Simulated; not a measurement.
**BaC₂: distorted cells**

All numbers below come from DFT PBEsol, scalar-relativistic, plane waves, PAW.

Cutoff 420 eV; k points 9×9×9 on the computed 3-atom cell (Γ-centred); Gaussian smearing, width 0.02 eV; no spin polarisation.

Reference cell:

```
Ba C
1.0
     2.61882    1.51197    2.48595
    -2.61882    1.51197    2.48595
     0.00000   -3.02395    2.48595
Ba C
1 2
Direct
  0.00000 0.00000 0.00000
  0.58494 0.58494 0.58494
  0.41506 0.41506 0.41506
```

Each variant moves atoms of this cell by the vectors given, if any (Å), and then applies a symmetric strain (tensor components, Cartesian axes). The reference cell isn't relaxed at this level. Energies are per atom at zero smearing, counted from the lowest variant. Pressure is positive in compression.

1. strain (xx yy zz yz xz xy, %) 3.60 3.60 2.10 0.00 0.00 0.00; moves: Ba1 (0.000, 0.000, -0.067); C2 (0.000, 0.000, 0.079); C3 (0.000, 0.000, -0.012)
2. strain (xx yy zz yz xz xy, %) -2.64 -2.64 3.36 0.00 0.00 0.00; moves: C2 (0.000, 0.000, 0.122); C3 (0.000, 0.000, -0.122)
3. strain (xx yy zz yz xz xy, %) 1.39 1.39 4.39 0.00 0.00 0.00; moves: Ba1 (0.000, 0.000, 0.106); C2 (0.000, 0.000, -0.134); C3 (0.000, 0.000, 0.028)
4. strain (xx yy zz yz xz xy, %) 0.15 0.15 -5.85 0.00 0.00 0.00; moves: C2 (0.000, 0.000, 0.184); C3 (0.000, 0.000, -0.184)
5. strain (xx yy zz yz xz xy, %) -1.39 -1.01 -0.83 -0.62 3.00 0.72; moves: Ba1 (-0.159, 0.017, 0.040); C2 (0.193, -0.029, -0.027); C3 (-0.033, 0.012, -0.014)
6. strain (xx yy zz yz xz xy, %) 2.93 2.98 1.91 -1.00 -0.36 0.88; moves: Ba1 (0.107, -0.001, 0.061); C2 (0.002, 0.023, -0.033); C3 (-0.109, -0.022, -0.028)

```json
{"result": "A", "ΔE (meV/atom)": "559.5", "P (GPa)": "-9.46", "largest force (eV/Å)": "9.39", "gap on mesh (eV)": "0.39"}
{"result": "B", "ΔE (meV/atom)": "164.6", "P (GPa)": "-11.98", "largest force (eV/Å)": "5.92", "gap on mesh (eV)": "1.44"}
{"result": "C", "ΔE (meV/atom)": "232.2", "P (GPa)": "5.46", "largest force (eV/Å)": "11.96", "gap on mesh (eV)": "1.72"}
{"result": "D", "ΔE (meV/atom)": "38.1", "P (GPa)": "-6.68", "largest force (eV/Å)": "1.48", "gap on mesh (eV)": "1.55"}
{"result": "E", "ΔE (meV/atom)": "0.0", "P (GPa)": "-1.72", "largest force (eV/Å)": "1.06", "gap on mesh (eV)": "1.10"}
{"result": "F", "ΔE (meV/atom)": "571.7", "P (GPa)": "-13.81", "largest force (eV/Å)": "8.83", "gap on mesh (eV)": "0.48"}
```

Which variant gave which result?

A is 4, B is 1, C is 3, D is 6, E is 5, F is 2.

Spin-orbit coupling is left out, which matters for the bands of heavy elements. An odd mesh misses points on the zone edge, so a gap read on it can be too wide.

Run times: 6 timed runs behind this (PBEsol single point; inputs of 3 atoms) took 8.6 to 64 s of wall time each (median 17 s), on one thread (processor not recorded). Launch command: `dft run input.yaml --threads 1 --pin off --max-ram 1331MiB --backend cpu --events-out ev --progress --plain --runs-dir out`. The program was a development build.
